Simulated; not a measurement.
# Charge transition levels of the O on the N site in GaN, term by term

Computed with DFT PBE, scalar-relativistic, plane waves, PAW. Run with 420 eV cutoff, 2×2×2 k-mesh, shifted by half a step, Gaussian smearing of 0.01 eV, collinear spin in charge 0 alone.

Host crystal, relaxed:

```
Ga N
1.0
     3.21837    0.00000    0.00000
    -1.60919    2.78719    0.00000
     0.00000    0.00000    5.24317
Ga N
2 2
Direct
  0.66667 0.33333 0.49913
  0.33333 0.66667 0.99913
  0.66667 0.33333 0.87587
  0.33333 0.66667 0.37587
```

The O on the N site was set at (0.667, 0.333, 0.876) of the host cell, in a supercell of 36 sites (423 Å³), relaxed at fixed cell in each charge q, from a start with the atoms near it displaced at random. The host's Kohn–Sham gap is 1.71 eV and its static dielectric constant 10.9 (mean). For each charge: the supercell's free energy over the neutral one with q electrons exchanged at the valence band top, F(q) − F(0) + qE_v; the image-charge term; and the term that aligns the potential far from the defect with the host's.

```csv
q,F(q) − F(0) + qE_v (eV),image charge (eV),alignment (eV)
+1,-2.857,0.251,-0.055
0,0.000,0.000,0.000
```

Task: Add the terms and find the levels between neighbouring charges, ε(q/q′) = [A(q′) − A(q)]/(q − q′), with and without the two corrections.

Result: A(q): -2.660 eV for +1, 0.000 eV for 0.
| level | corrected (eV over E_v) | uncorrected (eV) |
| --- | --- | --- |
| (+1/0) | 2.66 | 2.86 |

As a check, a point charge in a simple cubic cell of this volume has q²αe²/(2εL) = 0.250 q² eV (e² = 14.40 eV Å, α = 2.837, L = 7.51 Å); the shape of the real cell and the anisotropy of ε can change it somewhat. The term grows as q², so it pushes donor levels down and acceptor levels up.

Task: Which of these charges is lowest with the Fermi level at the valence band top, at mid-gap and at the conduction band bottom?

Result: The line A(q) + qE_F that lies lowest gives the charge: +1 at E_F = 0.00 eV, +1 at E_F = 0.86 eV, +1 at E_F = 1.71 eV. (+1/0) falls outside this Kohn–Sham gap, so the change of charge isn't reached within it; the real gap is usually wider and may hold a localised level, while a level that comes from a carrier in the host's bands only marks the band edge and moves with it. In charge 0 the cell has partly filled levels, from a carrier spread over the host's bands, a defect level that the small cell broadens into a band, or a degenerate defect level, so the levels beside it are doubtful. In charge 0 the extra carrier may sit in the host's bands, sampled away from their edge; a term of -0.95 eV would put the level beside it at that edge (it also undoes corrections that don't apply to a spread carrier) and isn't included above. Charges beyond those computed could lie lower near the band edges.

Task: The neutral defect forms at -0.72 eV with atoms taken from and returned to the elements. What are the formation energies at those three Fermi levels, and what share of sites would hold the defect at 1200 K with E_F at mid-gap, if the host still stood at that temperature?

Result: E_f = E_f(0) + A(q) + qE_F = -3.39, -2.53, -1.67 eV. With E_f this low the dilute formula fails: the defect would form in large numbers and pin the Fermi level, or these chemical potentials lie outside the host's range of stability. Both elements stand at their elemental potentials, a limit that the host or competing compounds often put out of reach. The small cell and the narrow Kohn–Sham gap leave errors of tenths of an eV or more.

Cost: 3 runs of about 28 core-minutes in all, on AMD EPYC (Zen 3) (shared hosts).